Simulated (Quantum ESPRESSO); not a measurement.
# CuCl2 (I4/mmm) in Quantum ESPRESSO: single point with PBEsol

Aim: the single point of CuCl2 with PBEsol.

All numbers are computed with Quantum ESPRESSO 7.5; they aren't measurements. Logs are shortened: lines on timing, memory, paths and dates and some standing lists are left out, and cuts for length are marked.

## Step 1: The undisturbed crystal

It takes space group I4/mmm (No. 139, tetragonal). Conventional cell: a = 4.510 Å, b = 4.510 Å, c = 13.720 Å, α = 90.00°, β = 90.00°, γ = 90.00°. Around Cu (site symmetry 4/mmm) lie 4 Cl at 2.25 Å. Cl (site symmetry mmm) has 2 Cu at 2.25 Å as nearest neighbours.

Measurements of this composition are mostly on another form, of space group No. 12.

## Step 2: Single point, PBEsol (atoms moved at random, drawn with an rms of 0.05 Å)

The input, pw.in:

```
&CONTROL
  calculation = 'scf'
  prefix = 'pwscf'
  outdir = './tmp'
  pseudo_dir = './pseudo'
  tprnfor = .true.
  tstress = .true.
  disk_io = 'nowf'
/
&SYSTEM
  ibrav = 0
  nat = 3
  ntyp = 2
  ecutwfc = 56
  ecutrho = 448
  nbnd = 24
  occupations = 'smearing'
  smearing = 'fd'
  degauss = 0.00367493
/
&ELECTRONS
  conv_thr = 6d-10
  electron_maxstep = 120
  mixing_beta = 0.5
/
ATOMIC_SPECIES
Cu    63.5460 cu_pbesol_v1.2.uspp.F.UPF
Cl    35.4500 cl_pbesol_v1.4.uspp.F.UPF
CELL_PARAMETERS angstrom
  -2.2548590000    2.2548590000    6.8599030000
   2.2548590000   -2.2548590000    6.8599030000
   2.2548590000    2.2548590000   -6.8599030000
ATOMIC_POSITIONS crystal
Cu    -0.0012760000    0.0009220000   -0.0082480000
Cl    -0.0014920000    0.5092190000    0.5101840000
Cl     0.4949810000    0.0037190000    0.5017640000
K_POINTS automatic
8 8 8 0 0 0
```

Potentials or basis: GBRV 1.5 PBEsol.

On the command line:

```console
$ OMP_NUM_THREADS=1 mpirun -n 2 pw.x -nk 2 -in pw.in > pw.out
```

pw.out:

```text
This program is part of the open-source Quantum ESPRESSO suite
     for quantum simulation of materials; please cite
         "P. Giannozzi et al., J. Phys.:Condens. Matter 21 395502 (2009);
         "P. Giannozzi et al., J. Phys.:Condens. Matter 29 465901 (2017);
         "P. Giannozzi et al., J. Chem. Phys. 152 154105 (2020);
     in publications or presentations arising from this work. More details at

     K-points division:     npool     =       2
     Subspace diagonalization in iterative solution of the eigenvalue problem:
     a serial algorithm will be used

     G-vector sticks info
     --------------------
     sticks:   dense  smooth     PW     G-vecs:    dense   smooth      PW
     Sum        5575    2777    915               150767    53317    9991

     Using Slab Decomposition

     bravais-lattice index     =            0
     lattice parameter (alat)  =      14.2955  a.u.
     unit-cell volume          =     941.4849 (a.u.)^3
     number of atoms/cell      =            3
     number of atomic types    =            2
     number of electrons       =        33.00
     number of Kohn-Sham states=           24
     kinetic-energy cutoff     =      56.0000  Ry
     charge density cutoff     =     448.0000  Ry
     scf convergence threshold =      6.0E-10
     mixing beta               =       0.5000
     number of iterations used =            8  plain     mixing
     Exchange-correlation= SLA  PW   PSX  PSC
                           (   1   4  10   8   0   0   0)

     celldm(1)=  14.295506  celldm(2)=   0.000000  celldm(3)=   0.000000
     celldm(4)=   0.000000  celldm(5)=   0.000000  celldm(6)=   0.000000

     crystal axes: (cart. coord. in units of alat)
               a(1) = (  -0.298070   0.298070   0.906812 )
               a(2) = (   0.298070  -0.298070   0.906812 )
               a(3) = (   0.298070   0.298070  -0.906812 )

     reciprocal axes: (cart. coord. in units 2 pi/alat)
               b(1) = (  0.000000  1.677457  0.551382 )
               b(2) = (  1.677457  0.000000  0.551382 )
               b(3) = (  1.677457  1.677457  0.000000 )

     PseudoPot. # 1 for Cu read from file:
     cu_pbesol_v1.2.uspp.F.UPF
     Pseudo is Ultrasoft + core correction, Zval = 19.0
     Generated by new atomic code, or converted to UPF format
     Using radial grid of  867 points,  6 beta functions with:
                l(1) =   0
                l(2) =   0
                l(3) =   1
                l(4) =   1
                l(5) =   2
                l(6) =   2
     Q(r) pseudized with  8 coefficients,  rinner =    1.150   1.150   1.150
                                                       1.150   1.150

     PseudoPot. # 2 for Cl read from file:
     cl_pbesol_v1.4.uspp.F.UPF
     Pseudo is Ultrasoft + core correction, Zval =  7.0
     Generated by new atomic code, or converted to UPF format
     Using radial grid of  909 points,  6 beta functions with:
                l(1) =   0
                l(2) =   0
                l(3) =   1
                l(4) =   1
                l(5) =   2
                l(6) =   2
     Q(r) pseudized with  8 coefficients,  rinner =    1.300   1.300   1.300
                                                       1.300   1.300

     atomic species   valence    mass     pseudopotential
     Cu               19.00    63.54600     Cu( 1.00)
     Cl                7.00    35.45000     Cl( 1.00)

     No symmetry found

   Cartesian axes

     site n.     atom                  positions (alat units)
         1        Cu     tau(   1) = (  -0.0018033  -0.0031136   0.0071584  )
         2        Cl     tau(   2) = (   0.3042985  -0.0001571  -0.0022280  )
         3        Cl     tau(   3) = (   0.0031303   0.2959916  -0.0027785  )

     number of k points=   260  Fermi-Dirac smearing, width (Ry)=  0.0037

     Number of k-points >= 100: set verbosity='high' to print them.

     Dense  grid:   150767 G-vectors     FFT dimensions: ( 100, 100, 100)

     Smooth grid:    53317 G-vectors     FFT dimensions: (  72,  72,  72)

     Initial potential from superposition of free atoms

     starting charge      32.0000, renormalised to      33.0000

     negative rho (up, down):  3.154E-02 0.000E+00
     Starting wfcs are   21 randomized atomic wfcs +    3 random wfcs

     Self-consistent Calculation

     iteration #  1     ecut=    56.00 Ry     beta= 0.50
     Davidson diagonalization with overlap
     ethr =  1.00E-02,  avg # of iterations =  7.3

     negative rho (up, down):  3.046E-02 0.000E+00

     total energy              =    -469.69927176 Ry
     estimated scf accuracy    <       0.54566276 Ry

     iteration #  2     ecut=    56.00 Ry     beta= 0.50
     Davidson diagonalization with overlap
     ethr =  1.65E-03,  avg # of iterations =  3.1

     negative rho (up, down):  3.007E-02 0.000E+00

     total energy              =    -469.81680091 Ry
     estimated scf accuracy    <       1.47363521 Ry

     iteration #  3     ecut=    56.00 Ry     beta= 0.50
     Davidson diagonalization with overlap
     ethr =  1.65E-03,  avg # of iterations =  2.1

     negative rho (up, down):  2.974E-02 0.000E+00

     total energy              =    -469.96364210 Ry
     estimated scf accuracy    <       0.03409077 Ry

     iteration #  4     ecut=    56.00 Ry     beta= 0.50
     Davidson diagonalization with overlap
     ethr =  1.03E-04,  avg # of iterations =  7.6

     negative rho (up, down):  2.959E-02 0.000E+00

     total energy              =    -469.95920925 Ry
     estimated scf accuracy    <       0.06619346 Ry

     iteration #  5     ecut=    56.00 Ry     beta= 0.50
     Davidson diagonalization with overlap
     ethr =  1.03E-04,  avg # of iterations =  2.9

     negative rho (up, down):  2.946E-02 0.000E+00

     total energy              =    -469.97867045 Ry
     estimated scf accuracy    <       0.04516679 Ry
[... 73 lines left out ...]
     iteration # 13     ecut=    56.00 Ry     beta= 0.50
     Davidson diagonalization with overlap
     ethr =  8.13E-11,  avg # of iterations =  4.5

     negative rho (up, down):  2.944E-02 0.000E+00

     total energy              =    -469.97866634 Ry
     estimated scf accuracy    <       0.00000001 Ry

     iteration # 14     ecut=    56.00 Ry     beta= 0.50
     Davidson diagonalization with overlap
     ethr =  3.30E-11,  avg # of iterations =  1.3

     negative rho (up, down):  2.944E-02 0.000E+00

     total energy              =    -469.97866634 Ry
     estimated scf accuracy    <          1.7E-09 Ry

     iteration # 15     ecut=    56.00 Ry     beta= 0.50
     Davidson diagonalization with overlap
     ethr =  5.25E-12,  avg # of iterations =  2.3

     negative rho (up, down):  2.944E-02 0.000E+00

     total energy              =    -469.97866634 Ry
     estimated scf accuracy    <          4.8E-09 Ry

     iteration # 16     ecut=    56.00 Ry     beta= 0.50
     Davidson diagonalization with overlap
     ethr =  5.25E-12,  avg # of iterations =  2.0

     negative rho (up, down):  2.944E-02 0.000E+00

     End of self-consistent calculation

     Number of k-points >= 100: set verbosity='high' to print the bands.

     the Fermi energy is    -1.9273 ev

!    total energy              =    -469.97866634 Ry
     estimated scf accuracy    <          4.5E-10 Ry
     smearing contrib. (-TS)   =      -0.00127013 Ry
     internal energy E=F+TS    =    -469.97739621 Ry

     The total energy is F=E-TS. E is the sum of the following terms:
     one-electron contribution =    -639.95718545 Ry
     hartree contribution      =     323.41650167 Ry
     xc contribution           =     -56.96767859 Ry
     ewald contribution        =     -96.46903384 Ry

     convergence has been achieved in  16 iterations

     negative rho (up, down):  2.944E-02 0.000E+00

     Forces acting on atoms (cartesian axes, Ry/au):

     atom    1 type  1   force =     0.01762855    0.00164882    0.00034470
     atom    2 type  2   force =    -0.02012105   -0.00016344   -0.00022965
     atom    3 type  2   force =     0.00249250   -0.00148538   -0.00011506

     Total force =     0.026962     Total SCF correction =     0.000003

     Computing stress (Cartesian axis) and pressure

     negative rho (up, down):  2.944E-02 0.000E+00
          total   stress  (Ry/bohr**3)                   (kbar)     P=       -8.34
  -0.00007593  -0.00000072   0.00000248          -11.17       -0.11        0.37
  -0.00000072  -0.00009105   0.00000025           -0.11      -13.39        0.04
   0.00000248   0.00000025  -0.00000304            0.37        0.04       -0.45

=------------------------------------------------------------------------------=
   JOB DONE.
=------------------------------------------------------------------------------=
```

It took 26 min on 2 MPI ranks of Intel Xeon Platinum 8259CL at 2.50GHz (Skylake/Cascade Lake), shared host; peak memory 1.4 GiB.

Results:

- Free energy: -6394.3855 eV
- Pressure: -0.8 GPa
- Largest force: 0.517 eV/Å
- Band gap on the k mesh: none (metal or under the smearing width)

Forces on the atoms (eV/Å):
```
Cu   0.453  0.042  0.009
Cl  -0.517 -0.004 -0.006
Cl   0.064 -0.038 -0.003
```

Stress tensor (GPa, compression positive):
```
-1.12 -0.01  0.04
-0.01 -1.34  0.00
 0.04  0.00 -0.04
```

Caveat: an odd number of electrons without spin polarisation forces a metal; a magnetic or distorted state may lie lower; the run has no spin polarisation; semilocal functionals often make such compounds metallic where correlation or magnetic order opens a gap, which also shifts bond lengths.
